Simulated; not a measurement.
# ZrO2 (Fm-3m), one atom moved along a line

All numbers below come from an electronic-structure code, DFT PBE, scalar-relativistic, plane waves, PAW. The runs took a 420 eV cutoff, a Γ-centred 6×6×6 mesh and Gaussian smearing (0.05 eV). No spin polarisation. Energies are free energies at this smearing, counted from the undisturbed cell; pressure is positive in compression.

The undisturbed cell (relaxed at this level; this fluorite-type form isn't the usual structure):

```
Zr O
1.0
     5.11580    0.00000    0.00000
     0.00000   -5.11580    0.00000
     0.00000    0.00000   -5.11580
Zr O
4 8
Direct
  0.00000 0.00000 0.00000
  0.50000 0.50000 0.00000
  0.50000 0.00000 0.50000
  0.00000 0.50000 0.50000
  0.25000 0.25000 0.25000
  0.75000 0.75000 0.25000
  0.75000 0.25000 0.75000
  0.25000 0.75000 0.75000
  0.75000 0.75000 0.75000
  0.25000 0.25000 0.75000
  0.25000 0.75000 0.25000
  0.75000 0.25000 0.25000
```

Atom 1 (Zr) is moved by x along the Cartesian unit vector (-0.707, 0.707, 0.000); the cell and all other atoms stay fixed.

```
  x (Å)  ΔE (meV/cell) force along x on the moved atoms (eV/Å) pressure (GPa) gap on the mesh (eV)
-0.2000          281.1                                     3.00             1.2                  3.06
-0.1200           96.9                                     1.66             0.4                  3.21
-0.0400           10.5                                     0.53             0.1                  3.30
 0.0000            0.0                                     0.00             0.0                  3.32
 0.0600           23.8                                    -0.80             0.1                  3.29
 0.0800           42.4                                    -1.07             0.2                  3.27
 0.1000           66.7                                    -1.36             0.3                  3.24
 0.1400          133.1                                    -1.97             0.6                  3.18
 0.1600          175.6                                    -2.29             0.8                  3.14
 0.1800          224.8                                    -2.63             1.0                  3.10
```

By symmetry 0.2000 repeats -0.2000, -0.1600 repeats 0.1600, 0.1200 repeats -0.1200, -0.0800 repeats 0.0800, 0.0400 repeats -0.0400 in energy, with the opposite slope along the path.

Timing: 10 of the runs behind this (PBE single point; inputs of 12 atoms) took 6.5 to 37 s of wall time each (median 24 s), on 1 to 2 threads of AMD EPYC 7R43 (Zen 3) or Arm Neoverse V2. Launch command of the longest: `dft run input.yaml --threads 1 --pin off --max-ram 2560MiB --backend cpu --events-out ev --progress --plain --runs-dir out`. The hosts were shared with other jobs. The program was a development build.
